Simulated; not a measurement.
Runs of the program on MnRh. The structure is cubic, space group Pm-3m (No. 221). The conventional cell has a = 3.044 Å, b = 3.044 Å, c = 3.044 Å, α = 90.00°, β = 90.00°, γ = 90.00°. Around Rh (site symmetry m-3m) lie 8 Mn at 2.64 Å. Around Mn (site symmetry m-3m) lie 8 Rh at 2.64 Å.

| spin | fixed moment (μB) | pressure (GPa) | moment (μB) |
| --- | --- | --- | --- |
| collinear, program default start | 0.0 | -19.2 | 0.00 |
| collinear, ferromagnetic start | 3.4 | -5.2 | 3.40 |
| collinear, ferromagnetic start | 6.9 | 34.8 | 6.90 |
| collinear, ferromagnetic start | 5.8 | (a) | 5.80 |
| collinear, ferromagnetic start | 2.3 | -9.3 | 2.30 |

Alike in all rows: task single point; level PBE; potentials or basis built-in PAW; cell as given; k mesh 7 × 7 × 7; cutoff (eV) 420; smearing fermi-dirac 0.05 eV.

Problem. Estimate the missing entries.

Solution. (a) 16.1.

Caveats: the total moment is fixed, so each spin has its own Fermi level; the thresholds are loose for stress; the pressure on the cell as given is tens of GPa (some runs); the starting moments weren't kept (some runs).

Time and hardware: 5 timed runs behind this (PBE single point; inputs of 2 atoms) needed 0.97 to 2.1 s of wall time each (median 1.5 s), on 2 threads of Arm Neoverse V1. The hosts were shared, so the times are rough. The program was a development build.
